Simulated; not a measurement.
# Li₂PdO₂: what symmetry allows forces and stress to be

```yaml
crystal:
  lattice:
    - [-1.48913, 1.82001, 4.69127]
    - [1.51242, -1.92964, 4.74252]
    - [1.56393, 1.98914, -4.73511]
  atoms:
    - { symbol: Li, position: [0.26429, 0.25754, 0.99125] }
    - { symbol: Li, position: [0.73571, 0.74246, 0.00875] }
    - { symbol: Pd, position: [0.00000, 0.00000, 0.00000] }
    - { symbol: O, position: [0.13465, 0.63203, 0.48294] }
    - { symbol: O, position: [0.86535, 0.36797, 0.51706] }
```

Method: DFT PBE, scalar-relativistic, plane waves, PAW.

Cutoff 420 eV; k points 12×12×12 on the computed 5-atom cell (Γ-centred); Gaussian smearing, width 0.02 eV; no spin polarisation.

This distorted cell has space group P-1, with 2 operations.

**Question.** Without a calculation: in which directions can each atom feel a force?

**Answer.** A force must be left unchanged by every operation that keeps its atom in place, so it lies in the space that those operations leave fixed. Atoms that the group maps onto each other feel forces of one size.
| atom | site symmetry | operations at the site | equivalent to atom | allowed force (Cartesian) |
| --- | --- | --- | --- | --- |
| Li1 | 1 | 1 | 1 | any direction |
| Li2 | 1 | 1 | 1 | any direction |
| Pd3 | -1 | 2 | 3 | none |
| O4 | 1 | 1 | 4 | any direction |
| O5 | 1 | 1 | 4 | any direction |

That leaves 6 independent force components of 15. A relaxation in this cell that keeps the symmetry moves the atoms in these directions alone.

**Question.** And the stress tensor?

**Answer.** It must be invariant under the point group, which leaves 6 independent components.

**Question.** Do the computed values obey this?

**Answer.** Yes. Forces (eV/Å):
```
Li1  0.068  0.033  0.851
Li2 -0.068 -0.033 -0.851
Pd3  0.000  0.000  0.000
O4   0.413  0.013  0.895
O5  -0.413 -0.013 -0.895
```

Stress (GPa, compression positive, xx yy zz yz xz xy): 1.13 -2.32 4.27 0.11 1.38 -1.61. The program imposes the same operations on density, forces and stress, so this confirms the analysis and is no independent test of the calculation.

The PBE single point behind this (5 atoms in its input) took 44 s of wall time on one thread (processor not recorded). The program was a development build.
